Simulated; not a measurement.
LiO:

```
O Li
1.0
     2.67161    0.00000    0.00000
     0.00000    2.67161    0.00000
     0.00000    0.00000    2.13188
O Li
1 1
Direct
  0.50000 0.50000 0.50000
  0.00000 0.00000 0.00000
```

The cell comes from a database or a generator and needn't be the stable form of this composition.

Base run:

| Property | Result |
| --- | --- |
| Program | unnamed code |
| Functional | BLYP |
| Potentials or basis | built-in PAW |
| Cutoff | 420 eV |
| Density cutoff | 1680 eV |
| k mesh | 10 × 10 × 12 |
| Occupations | fermi-dirac, width 0.05 eV |
| Spin | no spin polarisation |

Its results: band gap on the k mesh none (metal or under the smearing width); pressure 1.2 GPa.

Problem. After a change of settings the same cell gave: band gap on the k mesh none (metal or under the smearing width); pressure -10.9 GPa. Which change was it?
A. functional from BLYP to PBEsol
B. functional from BLYP to r2SCAN; cutoff from 420 eV to 500 eV; density cutoff from 1680 eV to 2000 eV
C. functional from BLYP to LDA

Solution. C.

LDA binds more tightly than BLYP, so the same cell stands under less pressure.

Caveats: an odd number of electrons without spin polarisation forces a metal; a magnetic or distorted state may lie lower; the PAW data sets come from PBE, with cores solved anew for the run's functional, which leaves a small shift of forces and pressure; the potentials were made for another functional, which shifts forces and pressure (some runs).

Not every run made on this cell is shown here.

Cost: 12 timed runs behind this (inputs of 2 atoms) took 0.72 to 30 s of wall time each (median 6.3 s), on 2 threads of various AMD EPYC, Arm Neoverse and Intel Xeon processors, plus one NVIDIA H100 GPU for 6 of the runs. Among them: LDA band structure, 0.72 s on 2 threads; PBEsol band structure, 0.76 s on 2 threads; BLYP band structure, 0.77 s on 2 threads; r2SCAN band structure, 1.3 s on 2 threads. This isn't a like-for-like benchmark. The hosts were shared, and the program was a development build.
